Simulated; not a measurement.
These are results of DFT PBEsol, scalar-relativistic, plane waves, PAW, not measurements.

Settings: cutoff 420 eV, Γ-centred mesh 10×10×10 on the computed 2-atom cell, Gaussian smearing of 0.10 eV; no spin polarisation.

```yaml
crystal:
  lattice:
    - [-0.05461, 3.13728, 2.97404]
    - [3.05539, -0.08162, 3.00105]
    - [2.99539, 3.10429, -0.02162]
  atoms:
    - { symbol: In, position: [0.00132, 0.96528, 0.03534] }
    - { symbol: As, position: [0.74868, 0.78472, 0.71466] }
```

Is this geometry at equilibrium? Which atom feels the largest force?

It isn't. Atom 1 (In) feels (-1.05, -1.68, 1.67) eV/Å, 2.594 eV/Å in size, and symmetry-related atoms feel the same size.

Give all forces and the stress.

```csv
atom,Fx,Fy,Fz
In1,-1.048,-1.684,1.672
As2,1.047,1.684,-1.672
```
Stress (GPa, compression positive):
```
 2.39  5.73 -4.68
 5.73 -0.14 -2.44
-4.68 -2.44  1.57
```

Timing: the PBEsol single point behind this (2 atoms in its input) took 51 s (wall time) on one thread (processor not recorded). The program was a development build.
